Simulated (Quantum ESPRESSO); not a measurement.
Crystal: CaF2.

```
Ca F
1.0
     3.74957    0.00000    0.00000
     0.00000    3.74957    0.00000
     0.00000    0.00000    3.02289
Ca F
1 2
Cartesian
  0.0000 0.0000 1.5114
  1.8748 0.0000 0.0000
  0.0000 1.8748 0.0000
```

The cell comes from a database or a generator and needn't be the stable form of this composition.

* Program: Quantum ESPRESSO 7.5
* Task: single point
* Functional: PBE
* Potentials or basis: SSSP 1.3 efficiency PBE
* Cutoff: 748 eV
* Density cutoff: 5987 eV
* k mesh: 7 × 7 × 9
* Occupations: fermi-dirac, width 0.05 eV
* Spin: no spin polarisation

On this cell: pressure -0.3 GPa; largest force under 0.003 eV/Å; band gap on the k mesh 5.21 eV, indirect (least direct gap 5.75 eV).

The same run follows on a disturbed copy (atoms moved at random, drawn with an rms of 0.05 Å):

```
CELL_PARAMETERS angstrom
3.74957 0.00000 0.00000
0.00000 3.74957 0.00000
0.00000 0.00000 3.02289
ATOMIC_POSITIONS crystal
Ca 0.99767 0.00677 0.51218
F 0.49750 0.98935 0.00991
F 0.01195 0.50573 0.00028
```

Q: What changes?

A: The energy moves by +4.6 meV/atom; pressure -0.2 GPa; largest force 0.299 eV/Å; band gap on the k mesh 5.21 eV, indirect (least direct gap 5.74 eV).

Forces in eV/Å, atoms in the order of the input:
```
Ca   0.039 -0.056 -0.059
F    0.171  0.242  0.034
F   -0.211 -0.186  0.025
```

Stress tensor (GPa, compression positive):
```
-0.17  0.12  0.03
 0.12 -0.14  0.03
 0.03  0.03 -0.32
```

Caveats: an odd mesh through Γ misses points on the zone boundary, where band edges often lie.

Time and hardware: of two timed runs behind this (PBE single point; inputs of 3 atoms), the shorter took 29 s of wall time and the longer 1.8 min, on one thread of Arm Neoverse V1. Launch command of the longer: `OMP_NUM_THREADS=1 pw.x -in pw.in > pw.out`. The hosts were shared, so the times are rough.
